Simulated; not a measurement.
This run on MnI2 needs a look.

input.yaml

```yaml
crystal:
  lattice:
    - [4.16, 0.0, 0.0]
    - [-2.08, 3.6026656797, 0.0]
    - [0.0, 0.0, 6.82]
  atoms:
    - { symbol: I, position: [0.6666666667, 0.3333333333, 0.75] }
    - { symbol: I, position: [0.3333333333, 0.6666666667, 0.25] }
    - { symbol: Mn, position: [0.0, 0.0, 0.0] }
hamiltonian:
  xc: pbe
  pseudopotentials: { kind: paw }
magnetization:
  spin_polarized: true
  initial_magnetization: 0.0
  spin_locking: { lock_magnetization: hard }
kpoints:
  mp_grid: { grid: [6, 6, 4] }
scf:
  occupations: { method: fermi_dirac, width: 0.3 }
  n_extra_bands: 0
  max_iter: 80
output:
  forces: true
  stress: true
  eigenvalues: true
```

Potentials or basis: built-in PAW.

Command:

```sh
$ dft run input.yaml --threads 2 --pin off --max-ram 5632MiB --backend cpu --events-out ev --progress --plain --runs-dir out
```

Output:

```text
Error: inconsistent input (scf.n_extra_bands, scf.occupations.method, magnetization.spin_locking.lock_magnetization): n_bands = 25 leaves no empty band above the 25 bands that the fuller spin channel occupies (lock_magnetization: hard holds 24.5 of the deck's 49 electrons in it), and the occupations search for the Fermi level (a smearing at a finite width, or tetrahedra): a level found among occupied bands alone can fill a metal as an insulator; raise scf.n_extra_bands until at least 26 bands are solved (omitted, it auto-derives to 33) (see scf.n_extra_bands in the input reference)
```

Problem. What happened, and what is wrong with the input?

Solution. The input was rejected before any iteration. The input holds a flaw that was put in on purpose: too few bands (scf.n_extra_bands = 0; scf.occupations = method fermi_dirac, width 0.3).

A sound run on the same cell differs in these lines of the main input:
```diff
@@ -20,3 +20,2 @@
-  occupations: { method: fermi_dirac, width: 0.3 }
-  n_extra_bands: 0
-  max_iter: 80
+  occupations: { method: fermi_dirac, width: 0.05 }
+  lower_state_search: "off"
```
